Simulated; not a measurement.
# CuO (P1): further runs

Aim: see how the results for CuO move with the level of theory and the settings. Levels: LDA, r2SCAN+U. Tasks: band structure.

Program: an electronic-structure code. These are calculated values, not measurements. Logs are shortened: lines on timing, memory, paths and dates and some standing lists are left out, and cuts for length are marked.

**1. Starting point**

The typed cell holds 8 atoms: a = 2.900 Å, b = 5.544 Å, c = 5.643 Å, α = 113.11°, β = 101.64°, γ = 92.01°.

**2. Band structure, LDA**

Contents of input.yaml:

```yaml
crystal:
  lattice:
    - [2.34185, -1.7113, 0.0]
    - [-1.49182, -1.7113, -5.05787]
    - [2.34185, 5.1339, 0.0]
  atoms:
    - { symbol: Cu, position: [0.32132716, 0.95657656, 0.29054178] }
    - { symbol: Cu, position: [0.67867284, 0.04342344, 0.70945822] }
    - { symbol: Cu, position: [0.3225567, 0.52186451, 0.68364633] }
    - { symbol: Cu, position: [0.6774433, 0.47813549, 0.31635367] }
    - { symbol: O, position: [0.41767164, 0.70732048, 0.00989985] }
    - { symbol: O, position: [0.41392836, 0.79267952, 0.65850015] }
    - { symbol: O, position: [0.22493959, 0.34816805, 0.07342398] }
    - { symbol: O, position: [0.94346041, 0.15183195, 0.25817602] }
hamiltonian:
  xc: lda
  pseudopotentials: { kind: paw }
kpoints:
  mp_grid: { grid: [9, 5, 5] }
  band_path:
    path:
      - [[0.5, 0.0, 0.0], [0.0, 0.0, 0.0], [0.0, -0.5, 0.0]]
      - [[0.5, -0.5, 0.0], [0.0, 0.0, 0.0], [0.0, 0.5, -0.5]]
      - [[0.5, 0.5, -0.5], [0.0, 0.0, 0.0], [0.0, 0.0, -0.5]]
      - [[0.5, 0.0, -0.5], [0.0, 0.0, 0.0]]
    npoints: 10
scf:
  occupations: { method: fermi_dirac, width: 0.05 }
  n_extra_bands: 20
output:
  forces: true
  stress: true
  eigenvalues: true
  fatbands: true
```

Potentials or basis: built-in PAW.

Launch:

```
dft run input.yaml --threads 4 --pin off --max-ram 11264MiB --backend cpu --events-out ev --progress --plain --runs-dir out
```

Standard output:

```text
Warning: RAYON_NUM_THREADS=4 ignored (pool sized by the plan → 4); use --threads N
scf.n_extra_bands = 20 over 50 filled bands (N_el = 100.0): the run solves 70 bands
Engine: dft, x86_64-unknown-linux-gnu
Pseudopotentials: kind: paw
Pseudopotential: Cu, paw, valence charge 19, recommended cutoff 420 eV (normal), Cu.paw
Pseudopotential: O, paw, valence charge 6, recommended cutoff 420 eV (normal), O.paw
Functional definition: SPW92
  exchange = slater_x
  correlation = pw_c
Crystal: 8 atoms, lattice volume = 81.080 Å³
Basis set: ecut = 420 eV, 1587 PW (Γ)
Bands: 70, of which v1, the nominal top of the filled ones, is band 50 counted from 1 (49 counted from 0)
Symmetry: 1 space group operations
Space group: P1 (ITA 1), of the structure as read, at distance tolerance 4.3e-5 Å
k-points: 113 of 225 (time reversal used)
Non-local potential: Cu, projectors of the file, l = 0: 3, l = 1: 2, l = 2: 3, l = 3: 1
Non-local potential: O, projectors of the file, l = 0: 2, l = 1: 2, l = 2: 1
PAW form: soft (Blöchl's): semilocal exchange-correlation on the pseudo side does not see the compensation charge
PAW frozen core: Cu, regenerated for the run's functional, and the local potential with it (the file was generated under x = pbe(κ = 0.804, μ = 0.2195149727645171), c = pbe(β = 0.06672455060314922))
PAW frozen core: O, regenerated for the run's functional, and the local potential with it (the file was generated under x = pbe(κ = 0.804, μ = 0.2195149727645171), c = pbe(β = 0.06672455060314922))
PAW one-centre angular grid: Cu, 590 points (default); XC on 64 Gauss nodes
PAW one-centre angular grid: O, 110 points (default); XC on 64 Gauss nodes
Initial density: superposition of atomic densities (neutral atoms: chi_scale 0, normalization atom), corrected by the library's trained network
Initial wavefunctions: pseudopotential atomic-orbital guess
Functional: x = slater, c = lda
SCF iter   1: F=—  HF=-28427.953705 eV  |F-HF|=—  |Δ(HF+E_count)|=         —  Δρ=3.10e-2  dr2=5.67e-1  ethr=1.77e-3  ⟨swp⟩=5.7  Hψ=32182  notcnv=0  defer=211
preconditioner: auto → LDOS  [metal: Δε(μ)=0.013 eV  Ē_g=15.847 eV  σ=0.050 eV  W_gap=0.06  n_scr=34 (ndim 8)  ℏωp=34.0 eV  f_vac=0.027  D(μ)=4.40/eV (n_scr^D=40)  β→1.0]
SCF iter   2: F=—  HF=-28428.149631 eV  |F-HF|=—  |Δ(HF+E_count)|=   1.96e-1  Δρ=5.01e-2  dr2=1.14e0  ethr=5.67e-4  ⟨swp⟩=2.7  Hψ=15717  notcnv=0  defer=1378  recentre
SCF iter   3: F=—  HF=-28427.833406 eV  |F-HF|=—  |Δ(HF+E_count)|=   3.16e-1  Δρ=1.06e-2  dr2=7.25e-2  ethr=5.67e-4  ⟨swp⟩=2.8  Hψ=12950  notcnv=0  defer=1378
SCF iter   4: F=—  HF=-28427.818371 eV  |F-HF|=—  |Δ(HF+E_count)|=   1.50e-2  Δρ=2.41e-3  dr2=4.89e-3  ethr=7.25e-5  ⟨swp⟩=2.4  Hψ=12611  notcnv=0  defer=1382
SCF iter   5: F=—  HF=-28427.818107 eV  |F-HF|=—  |Δ(HF+E_count)|=   2.64e-4  Δρ=2.00e-3  dr2=2.38e-3  ethr=4.89e-6  ⟨swp⟩=2.8  Hψ=9831  notcnv=0  defer=1382
SCF iter   6: F=—  HF=-28427.817866 eV  |F-HF|=—  |Δ(HF+E_count)|=   2.40e-4  Δρ=7.83e-4  dr2=4.38e-4  ethr=2.38e-6  ⟨swp⟩=1.0  Hψ=6528  notcnv=0  defer=1382
SCF iter   7: F=—  HF=-28427.817831 eV  |F-HF|=—  |Δ(HF+E_count)|=   3.57e-5  Δρ=4.13e-4  dr2=1.07e-4  ethr=4.38e-7  ⟨swp⟩=1.0  Hψ=6528  notcnv=0  defer=1382
SCF iter   8: F=—  HF=-28427.817821 eV  |F-HF|=—  |Δ(HF+E_count)|=   1.01e-5  Δρ=1.49e-4  dr2=1.44e-5  ethr=1.07e-7  ⟨swp⟩=2.4  Hψ=9950  notcnv=0  defer=1382
SCF iter   9: F=—  HF=-28427.817817 eV  |F-HF|=—  |Δ(HF+E_count)|=   3.69e-6  Δρ=5.54e-5  dr2=1.99e-6  ethr=1.44e-8  ⟨swp⟩=1.0  Hψ=6528  notcnv=0  defer=1382
SCF iter  10: F=—  HF=-28427.817817 eV  |F-HF|=—  |Δ(HF+E_count)|=   1.38e-7  Δρ=2.42e-5  dr2=4.36e-7  ethr=1.99e-9  ⟨swp⟩=1.0  Hψ=6528  notcnv=0  defer=1382
SCF iter  11: F=—  HF=-28427.817817 eV  |F-HF|=—  |Δ(HF+E_count)|=   3.40e-8  Δρ=1.57e-5  dr2=1.69e-7  ethr=1.00e-10  ⟨swp⟩=9.2  Hψ=35497  notcnv=0
SCF iter  12: F=-28427.817817 eV  HF=-28427.817817 eV  |F-HF|=1.70e-8  |Δ(HF+E_count)|=   1.19e-8  Δρ=5.31e-6  dr2=1.61e-8  ethr=1.00e-10  ⟨swp⟩=3.7  Hψ=19727  notcnv=0
SCF 1 converged in 12 iterations: F = -28427.817817 eV  dr2 = 1.61e-8
NSCF: frozen V_eff on 74 k-points
SCF converged after 12 iterations
Free energy (F): -28427.817817 eV
Harris-Foulkes:  -28427.817817 eV  (|F-HF|=1.70e-8)
Internal energy: -28427.774404 eV  (E = F + TS)
E sigma→0 (E₀):  -28427.796111 eV
Entropy (-TS):   -0.043412 eV (-5.427 meV/atom)
Fermi energy:    11.704204 eV
--- Per-component energies (eV) ---
  E_band       = -1790.770458
  E_kinetic    = 1898.453060
  E_local      = -20388.632883  (includes V_loc(G=0)·N_el)
  E_nonlocal   = 1782.422302
  E_hartree    = 8839.980855
  E_xc         = -645.058544
  E_vxc        = -833.396514  (∫ρ·V_xc dr)
  E_paw        = -6949.121402  (= ΣΔE_a)
  E_vpaw       = -1929.605722  (= ΣTr[D̂ρ^β])
  E_aug_tail   = 0.010740  (compensation charges beyond the density's cutoff)
  E_ewald      = -12968.014858
  E_core_change = 2.186326  (= ΣΔE_core)
  E_smearing   = -0.043412  (= −TS)
  E_closure    = -0.000000  (closes the sum)
  Σ components = -28427.817817   (vs F -28427.817817, Δ=0.00e0)
--- Forces (eV/Å), atoms counted from 1 ---
  atom   1  Cu     3.02525496    -0.95433776     2.43106947
  atom   2  Cu     4.92410086    -4.84295211   -13.20219019
  atom   3  Cu     0.44859988     2.12369761     7.28041275
  atom   4  Cu     4.66047147    -0.13198761    -2.34851035
  atom   5  O      1.76368356     2.05016156     0.71795832
  atom   6  O     -5.25106530     1.32328043     6.13012680
  atom   7  O     -6.15621921    -1.37424613     2.23730159
  atom   8  O     -3.41480733     1.80641799    -3.24618463
  max |Σ_I F_I| component: 3.40e-5 eV/Å
--- Stress (GPa, compression-positive) ---
       32.459749       1.934312      -1.766623
        1.934316      25.507819      20.992553
       -1.766629      20.992552      60.612817
  P = ⅓ Tr σ = 39.5268 GPa (395.268 kbar)
--- Band table (eV; the first three rows and the last of 113) ---
  k-point 0: bands = ["-100.9783", "-100.7454", "-100.4201", "-100.4027", "-59.0509", "-58.8987", "-58.8886", "-58.7846", "-58.6023", "-58.5421", "-58.4879", "-58.2692", "-58.1681", "-58.1051", "-57.9824", "-57.8790", "-8.8914", "-8.1361", "-6.5289", "-6.0787", "2.6619", "3.7638", "4.0835", "4.8539", "5.2342", "5.3476", "5.5078", "5.9580", "6.7879", "6.9587", "7.4048", "7.7205", "7.7954", "8.1145", "8.1345", "8.2446", "8.7365", "8.8606", "8.9074", "9.1668", "9.3032", "9.3915", "9.5753", "10.0032", "10.2831", "10.9286", "11.1343", "11.3250", "11.4448", "11.7079", "11.8989", "12.0609", "12.3321", "15.8327", "16.2278", "18.3830", "19.8176", "20.9825", "21.2675", "24.3654", "24.4806", "25.2614", "26.4253", "26.5693", "27.4931", "28.2775", "29.1376", "29.4262", "30.0757", "30.5135"]
  k-point 1: bands = ["-100.9783", "-100.7454", "-100.4201", "-100.4027", "-59.0509", "-58.8987", "-58.8886", "-58.7846", "-58.6023", "-58.5421", "-58.4879", "-58.2692", "-58.1681", "-58.1051", "-57.9824", "-57.8790", "-8.8464", "-8.1767", "-6.5519", "-6.0761", "2.6886", "3.7809", "4.1192", "4.8433", "5.0347", "5.4413", "5.6228", "5.9774", "6.8161", "6.9882", "7.4126", "7.5730", "7.9020", "8.0236", "8.2128", "8.3183", "8.7492", "8.8341", "8.9219", "9.1169", "9.2657", "9.4089", "9.5149", "9.8869", "10.2364", "10.9408", "11.0279", "11.2939", "11.4515", "11.6435", "11.9077", "12.2542", "12.5353", "15.6787", "16.2002", "18.2876", "19.9216", "20.7051", "21.9876", "23.8787", "24.2841", "25.3598", "26.0919", "27.0740", "27.5959", "28.3970", "28.6584", "29.4289", "30.0021", "30.3358"]
  k-point 2: bands = ["-100.9783", "-100.7454", "-100.4201", "-100.4027", "-59.0509", "-58.8987", "-58.8886", "-58.7846", "-58.6023", "-58.5420", "-58.4879", "-58.2692", "-58.1681", "-58.1051", "-57.9824", "-57.8790", "-8.7571", "-8.2590", "-6.5876", "-6.0733", "2.7293", "3.8928", "4.1351", "4.5334", "5.1521", "5.5939", "5.6437", "5.9755", "6.9298", "7.0665", "7.3929", "7.5091", "7.7365", "8.1448", "8.2113", "8.4016", "8.7164", "8.8232", "8.8611", "9.0203", "9.2040", "9.3716", "9.5498", "9.7462", "10.2524", "10.8480", "10.9952", "11.2342", "11.4407", "11.4818", "11.9401", "12.4540", "13.1357", "15.0867", "16.2453", "18.1602", "20.0472", "20.9403", "22.4870", "23.6338", "24.0323", "24.8530", "26.1060", "27.0214", "27.5917", "28.4894", "28.9498", "29.3908", "30.0294", "30.4362"]
  k-point 112: bands = ["-100.9776", "-100.7447", "-100.4195", "-100.4021", "-59.0500", "-58.9042", "-58.8871", "-58.7863", "-58.6101", "-58.5410", "-58.4967", "-58.2753", "-58.1671", "-58.1050", "-57.9894", "-57.8875", "-8.4010", "-7.5439", "-6.5144", "-5.8195", "2.7685", "3.8341", "4.2213", "4.3563", "4.5377", "5.0263", "5.4643", "6.2799", "6.5866", "6.9105", "7.0225", "7.7270", "7.9894", "8.0929", "8.3611", "8.4676", "8.8645", "8.9517", "9.1587", "9.2046", "9.3466", "9.4250", "9.7016", "9.8154", "10.1197", "10.3928", "10.6472", "10.8836", "11.2140", "11.5664", "11.9169", "12.2688", "14.0041", "15.5831", "16.4843", "17.5377", "19.3122", "19.4995", "20.9952", "22.0917", "22.4299", "23.7646", "24.5304", "26.1871", "26.4259", "27.4988", "27.6211", "28.5771", "29.4343", "29.9356"]
```

It took 32 s on 4 threads of AMD EPYC 7R43 (Zen 3), shared host; peak memory 0.77 GiB.

What came out:

* Free energy: -28427.8178 eV
* Pressure: 39.5 GPa
* Largest force: 14.900 eV/Å
* Band gap on the k mesh: none (metal or under the smearing width)

Forces on the atoms (eV/Å):
```
Cu    3.025  -0.954   2.431
Cu    4.924  -4.843 -13.202
Cu    0.449   2.124   7.280
Cu    4.660  -0.132  -2.349
O     1.764   2.050   0.718
O    -5.251   1.323   6.130
O    -6.156  -1.374   2.237
O    -3.415   1.806  -3.246
```

Stress tensor (GPa, compression positive):
```
32.46  1.93 -1.77
 1.93 25.51 20.99
-1.77 20.99 60.61
```

Levels at the corners of the path, in eV from the Fermi level:
```csv
point,band 48,band 49,band 50,band 51,band 52,band 53
X,-0.69,-0.53,-0.25,-0.06,0.71,2.67
Γ,-0.38,-0.26,0.00,0.19,0.36,0.63
Y,-0.41,-0.34,0.15,0.36,0.59,1.33
L,-0.67,-0.48,-0.10,0.40,0.79,2.38
Γ,-0.38,-0.26,0.00,0.19,0.36,0.63
Z,-0.67,-0.52,-0.36,-0.03,0.54,1.64
N,-0.88,-0.62,-0.34,0.05,0.52,2.79
Γ,-0.38,-0.26,0.00,0.19,0.36,0.63
M,-0.48,-0.29,-0.22,0.24,0.77,1.59
R,-0.87,-0.44,-0.32,-0.08,0.39,2.22
Γ,-0.38,-0.26,0.00,0.19,0.36,0.63
```

Caveat: the pressure on the cell as given is tens of GPa; the pressure holds a Pulay correction of +0.9 GPa for the finite cutoff; the run has no spin polarisation; semilocal functionals often make such compounds metallic where correlation or magnetic order opens a gap, which also shifts bond lengths; the PAW data sets come from PBE, with cores solved anew for the run's functional, which leaves a small shift of forces and pressure; forces of over 1 eV/Å show positions far from the minimum, so gaps and moduli don't describe the material at rest. With open d or f shells a metallic result of LDA can be an artefact of self-interaction; +U or a hybrid may open a gap.

[end of part 1 of 2]
